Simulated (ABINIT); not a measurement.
The system is YN.

```
Y N
1.0
     0.00000    2.43850    2.43850
     2.43850    0.00000    2.43850
     2.43850    2.43850    0.00000
Y N
1 1
Cartesian
  0.0000 0.0000 0.0000
  2.4385 2.4385 2.4385
```

Base run:

| Item | Value |
| --- | --- |
| Program | ABINIT 10.8.3 (patched build) |
| Functional | PBE |
| Potentials or basis | JTH PAW PBE v2.0 |
| Cutoff | 707 eV |
| k mesh | 9 × 9 × 9 |
| Occupations | fermi-dirac, width 0.05 eV |
| Spin | no spin polarisation |

Its results: band gap on the k mesh 0.24 eV, indirect (least direct gap 0.64 eV); pressure 2.9 GPa.

After a change of settings the same cell gave: band gap on the k mesh 0.60 eV, indirect (least direct gap 1.01 eV); pressure 4.2 GPa. Which change was it?
A. functional from PBE to r2SCAN; cutoff from 707 eV to 844 eV; fine-grid cutoff from 1306.15 eV to 1442.2 eV
B. functional from PBE to PBEsol
C. functional from PBE to LDA; potentials or basis from JTH PAW PBE v2.0 to JTH PAW LDA v2.0

A.

Caveats: the PAW data sets were made with another functional, which shifts forces and pressure a little (some runs).

Wall times with 2 atoms in the input: LDA band structure, 56 s; PBE band structure, 63 s; PBEsol band structure, 66 s; r2SCAN band structure, 5.4 min. They ran on one thread of Intel Xeon Platinum 8259CL (Skylake/Cascade Lake). Launch command: `abinit run.abi > log 2>&1`. This isn't a like-for-like benchmark. The hosts were shared with other jobs.
